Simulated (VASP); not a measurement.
Runs of VASP 6.6.1 on PtS. Symmetry: P4_2/mmc, No. 131, tetragonal system. The conventional cell has a = 3.494 Å, b = 3.494 Å, c = 6.116 Å, α = 90.00°, β = 90.00°, γ = 90.00°. Pt (site symmetry mmm) is surrounded by 4 S at 2.32 Å. Around S (site symmetry -4m2) lie 4 Pt at 2.32 Å. The cell comes from a database or a generator and needn't be the stable form of this composition.

| task | level | potentials or basis | cell | smearing | monkhorst-Pack mesh | atoms held fixed (from 0) | other keys | gap on the mesh (eV) | pressure (GPa) |
| --- | --- | --- | --- | --- | --- | --- | --- | --- | --- |
| core levels | PW91+D4 | VASP PAW PBE potentials, release 64 (Pt, S) | volume scaled by 1.08 | gaussian 0.01 eV | - | - | - | (a) | -9.6 |
| single point | RPBE | VASP PAW PBE potentials, release 54 (Pt, S) | as given | gaussian 0.05 eV | - | - | - | 0.43 | 5.0 |
| band structure | r2SCAN | VASP PAW PBE potentials, release 64 (Pt, S) | atoms moved at random, drawn with an rms of 0.15 Å | fermi-dirac 0.05 eV | yes | - | ADDGRID = yes; shifted = yes | - | 2.8 |
| relaxation of the atoms | PBE | VASP PAW PBE potentials, release 64 (Pt, S) | atoms relaxed from: atoms moved at random, drawn with an rms of 0.02 Å | fermi-dirac 0.02 eV | - | [0] | - | 0.40 | 2.3 |

Alike in all rows: no spin polarisation; k mesh 8 × 8 × 5; cutoff (eV) 520.

Fill in the values left out.

(a) 0.07.

Caveats: spin-orbit coupling is left out, which moves the levels of the heavy elements; the PAW data sets were made with another functional, which shifts forces and pressure a little (some runs); an odd mesh through Γ misses points on the zone boundary, where band edges often lie (some runs).

A k mesh can miss the band edges, and the runs leave out spin-orbit coupling on Pt.

Run times: 4 timed runs behind this (inputs of 4 atoms) took 34 s to 11 min of wall time each, on one MPI rank of Intel Xeon 6975P-C (Granite Rapids). For example: RPBE single point, 34 s; PBE relaxation, 8.2 min; r2SCAN band structure, 11 min. Launch command of the longest: `mpirun -np 1 vasp_std > vasp.out`. Each time covers all that its run computed. The hosts were shared with other jobs, which can slow a run.
